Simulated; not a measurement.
This input for LuP₅ was spoiled on purpose:

```yaml
crystal:
  lattice:
    - [4.9101213303, 0.0, 0.0002383291]
    - [0.0, 9.2927923809, 0.0]
    - [-1.1448313155, 0.0, 5.1671839769]
  atoms:
    - { symbol: LUx, position: [0.9996857263, 0.75, 0.3468804565] }
    - { symbol: Lu, position: [0.0003142737, 0.25, 0.6531195435] }
    - { symbol: P, position: [0.2722915468, 0.75, 0.8893603585] }
    - { symbol: P, position: [0.7277084532, 0.25, 0.1106396415] }
    - { symbol: P, position: [0.6159732039, 0.593402562, 0.9567022251] }
    - { symbol: P, position: [0.3840267961, 0.093402562, 0.0432977749] }
    - { symbol: P, position: [0.3840267961, 0.406597438, 0.0432977749] }
    - { symbol: P, position: [0.6159732039, 0.906597438, 0.9567022251] }
    - { symbol: P, position: [0.7162717135, 0.5281046119, 0.5956079845] }
    - { symbol: P, position: [0.2837282865, 0.0281046119, 0.4043920155] }
    - { symbol: P, position: [0.2837282865, 0.4718953881, 0.4043920155] }
    - { symbol: P, position: [0.7162717135, 0.9718953881, 0.5956079845] }
basis:
  ecutwfc: 500
  ecutrho_ratio: 4
kpoints:
  mp_grid: { grid: [6, 4, 6] }
hamiltonian:
  xc: r2scan
scf:
  occupations: { method: gaussian, width: 0.05 }
  max_iter: 100
output:
  forces: true
  stress: true
```

Launched as:
```sh
dft run input.yaml --threads 4 --pin off --max-ram 8192MiB --backend cpu --events-out ev --progress --plain --runs-dir out
```

Q: What is wrong with it?

A: An unknown element. Against the sound input: crystal.atoms[0].symbol: "Lu" → "LUx" (the cap on iterations is only a precaution).

What the program printed:

```
Error: YAML parse error: error: line 7 column 17: `LUx` is not an element symbol (H … Og, case-exact)
```

The input was refused before any iteration. It ran for 0.02 s on 4 threads of AMD EPYC 9R45 96-Core Processor (Zen 5), on a shared host, peak memory 0.028 GiB. The run before the change (r²SCAN, 500 eV, 6×4×6 mesh) gave:

| run | P (GPa) | gap on the mesh (eV) | cell moment (μB) | largest force component (eV/Å) |
| --- | --- | --- | --- | --- |
| sound | 0.0 | 0.37 | – | 0.004 |

The chain of runs began from a structure of the Materials Project database, expanded in volume; all values here are this work's own. Such entries can be computed or ordered models and not known phases.
